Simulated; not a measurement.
CdAg: what symmetry allows forces and stress to be

```yaml
crystal:
  lattice:
    - [4.75954, 0.00000, 0.00000]
    - [0.00000, 1.47540, 2.70022]
    - [0.00000, -1.47540, 2.70022]
  atoms:
    - { symbol: Cd, position: [0.51891, 0.66056, 0.66056] }
    - { symbol: Ag, position: [0.00000, 0.33944, 0.33944] }
```

These are results of an electronic-structure code, DFT PBEsol, scalar-relativistic, plane waves, PAW, not measurements.

Settings: cutoff 420 eV, Γ-centred mesh 10×16×16 on the computed 2-atom cell, Gaussian smearing of 0.10 eV; no spin polarisation.

This distorted cell has space group Cm, with 2 operations.

Question: Without a calculation: in which directions can each atom feel a force?

Answer: A force must be left unchanged by every operation that keeps its atom in place, so it lies in the space that those operations leave fixed. Atoms that the group maps onto each other feel forces of one size.
| atom | site symmetry | operations at the site | equivalent to atom | allowed force (Cartesian) |
| --- | --- | --- | --- | --- |
| Cd1 | m | 2 | 1 | in the plane normal to (0.00, 1.00, 0.00) |
| Ag2 | m | 2 | 2 | in the plane normal to (0.00, 1.00, 0.00) |

That leaves 4 independent force components of 6, tied by 2 conditions that the forces sum to zero, so 2 remain. A relaxation in this cell that keeps the symmetry moves the atoms in these directions alone.

Question: And the stress tensor?

Answer: It must be invariant under the point group, which leaves 4 independent components: yz, xy vanish.

Question: Do the computed values obey this?

Answer: Yes. Forces (eV/Å):
```
Cd1 -0.398  0.000  0.019
Ag2  0.398  0.000 -0.019
```

Stress (GPa, compression positive, xx yy zz yz xz xy): -3.45 -1.78 -3.79 0.00 0.00 0.00. The program imposes the same operations on density, forces and stress, so this confirms the analysis and is no independent test of the calculation.

The PBEsol single point behind this (2 atoms in its input) took 26 s (wall time) on one thread (processor not recorded). The program was a development build.
